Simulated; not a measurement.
Method: DFT PBE, scalar-relativistic, plane waves, PAW. Settings: cutoff 420 eV, Γ-centred meshes spaced at most about 0.3 Å⁻¹, and about 0.25 Å⁻¹ or finer for metals (2π included), Gaussian smearing. No spin polarisation.

All energies are static (0 K, no zero-point motion).

Problem. Order these relaxed structures of LuSb by energy, lowest first, with the energy over the lowest of them.
A.

```cif
data_structure
_symmetry_space_group_name_H-M 'Pm-3m'
_symmetry_Int_Tables_number 221
_cell_length_a 3.7394
_cell_length_b 3.7394
_cell_length_c 3.7394
_cell_angle_alpha 90.000
_cell_angle_beta 90.000
_cell_angle_gamma 90.000
_cell_volume 52.29
loop_
_atom_site_label
_atom_site_type_symbol
_atom_site_symmetry_multiplicity
_atom_site_Wyckoff_symbol
_atom_site_fract_x
_atom_site_fract_y
_atom_site_fract_z
_atom_site_occupancy
Lu1 Lu 1 b 0.50000 0.50000 0.50000 1
Sb1 Sb 1 a 0.00000 0.00000 0.00000 1
```

B.

```cif
data_structure
_symmetry_space_group_name_H-M 'P4/nmm:1'
_symmetry_Int_Tables_number 129
_cell_length_a 5.5510
_cell_length_b 5.5510
_cell_length_c 3.4115
_cell_angle_alpha 90.000
_cell_angle_beta 90.000
_cell_angle_gamma 90.000
_cell_volume 105.12
loop_
_atom_site_label
_atom_site_type_symbol
_atom_site_symmetry_multiplicity
_atom_site_Wyckoff_symbol
_atom_site_fract_x
_atom_site_fract_y
_atom_site_fract_z
_atom_site_occupancy
Lu1 Lu 2 a 0.00000 0.00000 0.00000 1
Sb1 Sb 2 c 0.00000 0.50000 0.39607 1
```

C.

```cif
data_structure
_symmetry_space_group_name_H-M 'F-43m'
_symmetry_Int_Tables_number 216
_cell_length_a 6.8413
_cell_length_b 6.8413
_cell_length_c 6.8413
_cell_angle_alpha 90.000
_cell_angle_beta 90.000
_cell_angle_gamma 90.000
_cell_volume 320.19
loop_
_atom_site_label
_atom_site_type_symbol
_atom_site_symmetry_multiplicity
_atom_site_Wyckoff_symbol
_atom_site_fract_x
_atom_site_fract_y
_atom_site_fract_z
_atom_site_occupancy
Lu1 Lu 4 a 0.00000 0.00000 0.00000 1
Sb1 Sb 4 c 0.25000 0.25000 0.25000 1
```

Solution. B (0 meV/atom), A (48 meV/atom), C (192 meV/atom). Forms: B P4/nmm; A caesium chloride type, Pm-3m; C zinc blende type, F-43m. Counting Sb atoms around Lu (those within 1.25 times the shortest such distance or 1.15 times the sum of covalent radii; a plus sign parts nearer from farther groups): B has Lu 4+4; A has Lu 8; C has Lu 4. All come from invented guesses. The lowest form computed isn't among them: it has the rock salt type, space group Fm-3m (No. 225), 28.3 Å³/atom, is reached from a Materials Project cell and lies 296 meV/atom below the best shown.

Spin–orbit coupling, which can matter for Sb, is left out. Cells relaxed within their symmetry can be saddle points. Some candidate types were left out of the draw beforehand, so a known form may be missing.
